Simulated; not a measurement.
Below is the output of a Python script on the program through its Python package that makes an optical spectrum of SnS, space group F-43m. Write a script that gives it. Use: PBEsol, PAW, cutoff 420 eV, 6×6×6 k-points, fixed occupations.

```yaml
crystal:
  lattice:
    - [0.00000, 3.26514, 3.26514]
    - [3.26514, 0.00000, 3.26514]
    - [3.26514, 3.26514, 0.00000]
  atoms:
    - { symbol: Sn, position: [0.00000, 0.00000, 0.00000] }
    - { symbol: S, position: [0.75000, 0.75000, 0.75000] }
```

```console
$ python sns_optics.py
filling: insulating - valid up to 15.48 eV, 25 bands
E (eV)    eps1      eps2
  0.5    12.621     0.006
  1.0    12.249     5.978
  1.5     9.275     5.333
  2.0     8.707     5.227
  2.5     8.889     5.195
  3.0     9.783     6.708
  3.5    12.021     6.354
  4.0     8.346    28.186
  4.5    -7.089     8.895
  5.0    -1.479     6.303
  5.5    -2.905     6.253
  6.0    -3.675     4.310
  6.5    -3.165     2.754
  7.0    -1.739     1.762
  7.5    -0.660     1.745
  8.0    -0.527     2.711
  8.5    -0.475     2.145
  9.0    -1.297     2.770
  9.5    -1.337     1.343
 10.0    -0.904     1.563
 10.5    -0.837     1.005
 11.0    -0.662     0.875
 11.5    -0.524     0.850
 12.0    -0.433     0.782
eps_inf, bands beyond those summed included: [11.528 11.528 11.528]
f-sum electrons: [10.463 10.463 10.463]
```

The script that was run (others could print the same):

`sns_optics.py`:
```python
"""Dielectric function of SnS against photon energy."""

import dft as az
import numpy as np

SETTINGS = {
    "filling": "fixed",
    "kgrid": (6, 6, 6),
    "xc": "pbesol",
    "cutoff_ev": 420,
}


def main() -> None:
    vectors = np.array([
        [0.0, 3.265142, 3.265142],
        [3.265142, 0.0, 3.265142],
        [3.265142, 3.265142, 0.0],
    ])
    crystal = (
        az.Lattice.of(vectors)
        .atom("Sn", [0.0, 0.0, 0.0])
        .atom("S", [0.75, 0.75, 0.75])
    )

    model = (
        crystal.calculation()
        .occupations(SETTINGS["filling"])
        .kpoints(*SETTINGS["kgrid"])
        .functional(SETTINGS["xc"])
        .basis(SETTINGS["cutoff_ev"])
        .optics(energy_step=0.1, nscf_kmesh=(6, 6, 6), spectra_wanted_up_to=10)
    )
    out = model.run(threads=1, pin="off")
    spectra = out.optics()
    energy, filling = np.asarray(spectra.photon_energy_ev), spectra.band_filling
    gapped = filling.kind == "insulating"
    eps1 = np.asarray(filling.eps1 if gapped else filling.eps1_interband)[:3].mean(axis=0)
    eps2 = np.asarray(filling.eps2 if gapped else filling.eps2_interband)[:3].mean(axis=0)
    print("filling:", filling.kind, "- valid up to", round(spectra.valid_up_to_ev, 2), "eV,", spectra.n_bands, "bands")
    top = min(12, spectra.valid_up_to_ev)
    # mean of xx, yy and zz; between bands only where the bands are partly filled
    print("E (eV)    eps1      eps2")
    for e in np.arange(0.5, top + 0.01, 0.5):
        print(f"{e:5.1f} {np.interp(e, energy, eps1):9.3f} {np.interp(e, energy, eps2):9.3f}")
    if gapped:
        print("eps_inf, bands beyond those summed included:", np.round(filling.eps_inf[:3], 3))
    print("f-sum electrons:", np.round(filling.get("f_sum_n_eff"), 3))


if __name__ == "__main__":
    main()
```

What to keep in mind:
- This cell is a computed structure, which may not be the phase found in nature.
- Independent-particle spectra on Kohn-Sham bands hold no excitons, and semilocal gaps are too small.
- Timing: 13 s on 1 thread of Intel(R) Xeon(R) Processor @ 2.30GHz (shared host), peak memory 0.67 GiB.
